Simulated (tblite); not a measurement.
## NaI: one setting at a time in tblite

Simulated with tblite 0.8.0. This is a test of settings. The cell began as a measured structure and was relaxed with r2SCAN in plane waves (unnamed code). All runs are without spin polarisation.

Space group Fm-3m (No. 225), cubic; a = 6.459 Å in the conventional setting, 33.69 Å³ an atom. Na has 6 I at 3.23 Å; I has 6 Na at 3.23 Å.

The base run uses GFN1-xTB on a cluster of 64 atoms.

```python
import json
from ase import Atoms
from ase.build import make_supercell
from ase.units import Bohr, GPa, Hartree
from tblite.interface import Calculator

atoms = Atoms(['Na', 'I'],
              cell=[[0.0, 3.22962802, 3.22962802], [3.22962802, 0.0, 3.22962802], [3.22962802, 3.22962802, 0.0]],
              scaled_positions=[[0.0, 0.0, 0.0], [0.5, 0.5, 0.5]],
              pbc=True)
cluster = make_supercell(atoms, [[-2, 2, 2], [2, -2, 2], [2, 2, -2]])
calc = Calculator('GFN1-xTB', cluster.numbers, cluster.positions / Bohr, lattice=cluster.cell[:] / Bohr, periodic=cluster.pbc)
calc.set('temperature', 0.02 / Hartree)
calc.set('max-iter', 150)
res = calc.singlepoint()
levels = res.get('orbital-energies') * Hartree
nv = round(res.get('orbital-occupations').sum() / 2)
cells = len(cluster) // len(atoms)
out = {'energy_per_cell': res.get('energy') * Hartree / cells, 'homo': levels[nv - 1], 'lumo': levels[nv],
       'stress': (-res.get('virial') * Hartree / cluster.get_volume() / GPa).tolist(), 'charges': res.get('charges')[:len(atoms)].tolist(), 'electrons': 2 * nv / cells}
json.dump(out, open('results.json', 'w'))
for key, value in out.items():
    print(key, value)
```

Command: `python run.py`. It took 2.4 s on 1 thread of Arm Neoverse V2, with other jobs on the host, peak memory 0.12 GiB.

It converged with a gap of 2.03 eV and a pressure of 0.26 GPa (positive in compression). xTB was fitted to molecules, so gaps, charges and pressures of solids can be far off.

Each further run moved one setting: temperature (electronic temperature in eV); mixer-damping (damping of the charge mixer); accuracy (scale of the thresholds); cluster (size of the cluster in conventional cells). Changes are from the base run, which isn't itself converged in every setting; energies of another Hamiltonian, functional, basis or charge aren't compared, and those at a high electronic temperature are mostly its entropy term.

| setting | how it ended | gap change (eV) | energy change (meV/atom) | pressure change (GPa) | time (s) |
| --- | --- | --- | --- | --- | --- |
| temperature = 0.001 | converged | 0.00 | 0.0 | 0.00 | 2.4 |
| mixer-damping = 0.1 | converged | 0.00 | 0.0 | 0.00 | 2.6 |
| accuracy = 0.01 | converged | 0.00 | 0.0 | 0.00 | 2.5 |
| mixer-damping = 1.0 (poor on purpose) | converged | 0.00 | 0.0 | 0.00 | 2.4 |
| cluster = 1x1x1 (poor on purpose) | converged | -0.14 | 143.0 | 1.69 | 0.7 |

temperature = 0.001 changes nothing that matters here. mixer-damping = 0.1 changes nothing that matters here. accuracy = 0.01 changes nothing that matters here. mixer-damping = 1.0 changes nothing that matters here.

Spin-orbit coupling is left out, which matters wherever the heavy atoms make up the band edges.
